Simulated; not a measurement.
## Convergence of Al₂Te₅ with the plane-wave cutoff

Theory: DFT PBE, scalar-relativistic, plane waves, PAW.

```
Al Te
1.0
     7.10550   -2.15246    0.01184
     7.07534    2.05101    0.03606
    -6.24113    0.09193    8.02084
Al Te
2 5
Direct
  0.36762 0.36064 0.59075
  0.64054 0.62878 0.40517
  0.57700 0.59728 0.87965
  0.43719 0.41015 0.13095
  0.99345 0.00384 0.00178
  0.19925 0.17977 0.61563
  0.82316 0.82236 0.40040
```

| Property | Result |
| --- | --- |
| Γ-centred k-mesh | 6×6×4 |
| occupation rule | Gaussian smearing, 0.02 eV |
| spin treatment | unpolarised |
| valence charge of the PAW sets | Al 3, Te 16 |

The atoms stay fixed while the plane-wave cutoff is varied. ΔE is the energy extrapolated to zero smearing, less that of the reference run (600 eV). The cell was strained and its atoms displaced at random, so that forces don't vanish. Spin–orbit coupling is left out. Pressure is positive in compression and holds a correction for the finite cutoff (Pulay stress).

| cutoff (eV) | ΔE (meV/atom) | P (GPa) | largest change of a force component (eV/Å) | gap on mesh (eV) | plane waves at Γ |
| --- | --- | --- | --- | --- | --- |
| 200 | 5458 | 0.03 | 0.299 | 0.902 | 1537 |
| 250 | 636 | 0.29 | 0.027 | 0.842 | 2167 |
| 300 | ? | ? | ? | ? | ? |
| 350 | ? | ? | ? | ? | ? |
| 420 | 0.81 | 0.28 | 0.001 | 0.845 | 4659 |
| 600 | 0.00 | 0.28 | 0.000 | 0.845 | 8015 |

Problem. Fill in the withheld rows.

Solution. The withheld rows:

```csv
cutoff (eV),ΔE (meV/atom),P (GPa),largest change of a force component (eV/Å),gap on mesh (eV),plane waves at Γ
300,53.5,0.35,0.022,0.842,2819
350,4.14,0.29,0.003,0.844,3579
```

Time and hardware: 6 timed runs behind this (PBE single point; inputs of 7 atoms) took 28 s to 2.1 min of wall time each (median 56 s), on 2 threads (processor not recorded). The program was a development build.
